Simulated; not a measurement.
Runs of the program on PbSe. Symmetry: Pm-3m, No. 221, cubic system. Conventional cell: a = 3.784 Å, b = 3.784 Å, c = 3.784 Å, α = 90.00°, β = 90.00°, γ = 90.00°. Pb (site symmetry m-3m) has 8 Se at 3.28 Å as nearest neighbours. Se (site symmetry m-3m) has 8 Pb at 3.28 Å as nearest neighbours. Measurements of this composition are mostly on another form, of space group No. 225.

| level | gap on the mesh (eV) | pressure (GPa) | relaxed volume (Å³/atom) |
| --- | --- | --- | --- |
| RPBE+D3(BJ) | none | 0.0 | 20.00 |
| RPBE+D4 | none | 0.0 | (b) |
| revPBE+D4 | none | 0.0 | 25.81 |
| BLYP+D4 | none | 0.0 | 26.94 |
| BLYP+D3(BJ) | none | 0.0 | 26.41 |
| PBEsol+D3(BJ) | none | 0.0 | (a) |
| PBEsol+D4 | none | 0.0 | 24.74 |
| revPBE+D3(BJ) | none | 0.0 | 25.43 |

Alike in all rows: task relaxation of cell and atoms; potentials or basis built-in PAW; no spin polarisation; cell relaxed; k mesh 7 × 7 × 7; cutoff (eV) 420; smearing fermi-dirac 0.05 eV.

Estimate the missing entries.

(a) 24.29; (b) 25.75.

Caveats: the plane-wave basis is chosen anew once the cell has moved, so the energies of steps on either side of that aren't comparable; pairwise dispersion overbinds metals, which lowers pressure and volume; the PAW data sets come from PBE, with cores solved anew for the run's functional, which leaves a small shift of forces and pressure; the volume moved by over 15 % (some runs).

A k mesh can miss the band edges, and the runs leave out spin-orbit coupling on Pb, Se.

A gap of «none» marks a metal or a gap under the smearing width.

Runs at the PBE level aren't shown here.

Time and hardware: 8 timed runs behind this (inputs of 2 atoms) needed 5 to 8 s of wall time each (median 6.6 s), on 2 threads of Arm Neoverse N1. For example: BLYP+D4 cell relaxation, 5 s; revPBE+D4 cell relaxation, 5.9 s; RPBE+D4 cell relaxation, 6.3 s; revPBE+D3(BJ) cell relaxation, 6.9 s; PBEsol+D3(BJ) cell relaxation, 7.6 s; RPBE+D3(BJ) cell relaxation, 8 s. This isn't a like-for-like benchmark. The hosts were shared, and the program was a development build.
